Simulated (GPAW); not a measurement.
Runs of GPAW 26.7.0 on SiC (Moissanite). Symmetry: P6_3mc, No. 186, hexagonal system. Conventional cell: a = 3.076 Å, b = 3.076 Å, c = 5.048 Å, α = 90.00°, β = 90.00°, γ = 120.00°. Around Si (site symmetry 3m) lie 4 C at 1.87 to 1.94 Å. C (site symmetry 3m) has 4 Si at 1.87 to 1.94 Å as nearest neighbours. 

```csv
task,level,potentials or basis,cell,k mesh,cutoff (eV),maxiter,optimizer,fmax,max steps,older calculator (legacy_gpaw),gap on the mesh (eV),pressure (GPa),largest force (eV/Å)
electron localisation function,SOGGA,"PAW data sets generated in the run's folder for this functional, pw",as given,10 × 10 × 5,800,150,-,-,-,-,2.32,(b),0.76
single point,LDA,"the program's PAW data sets (release 1.2.1) made for this functional, pw",as given,8 × 8 × 4,600,80,-,-,-,-,2.47,-2.6,0.75
relaxation of cell and atoms,BP86+D4,"PAW data sets generated in the run's folder for this functional, pw",relaxed,7 × 7 × 4,800,150,LBFGS,0.02 eV/Å,60,-,2.66,0.0,0.01
band structure,optB88-vdW,"GPAW PAW data sets (gpaw-data 1.2.1), pw",as given,7 × 7 × 4,800,150,-,-,-,yes,-,-,(a)
band structure,r2SCAN,"GPAW PAW data sets (gpaw-data 1.2.1), pw",as given,7 × 7 × 4,800,150,-,-,-,-,-,1.3,0.77
```

Alike in all rows: no spin polarisation; smearing fermi-dirac 0.05 eV.

**Question.** Estimate the missing entries.

**Answer.** (a) 0.78; (b) 1.2.

Caveats: an odd mesh through Γ misses points on the zone boundary, where band edges often lie (some runs); the PAW data sets were made with another functional, which shifts forces and pressure a little (some runs); the cutoff is short for stress and forces, so pressures can be off by a GPa or more (some runs); the real-space grid changes only in steps as the cell moves (some runs).

Runs at the PBE level aren't shown here.

Time and hardware: 5 timed runs behind this (inputs of 4 atoms) took 15 s to 2.6 min of wall time each (median 51 s), on one thread of Arm Neoverse V2 or Intel Xeon Platinum 8259CL (Skylake/Cascade Lake). Of these: LDA single point, 15 s; optB88-vdW band structure, 41 s; BP86+D4 cell relaxation, 2.2 min; r2SCAN band structure, 2.6 min. This isn't a like-for-like benchmark. The hosts were shared with other jobs, which can slow a run.
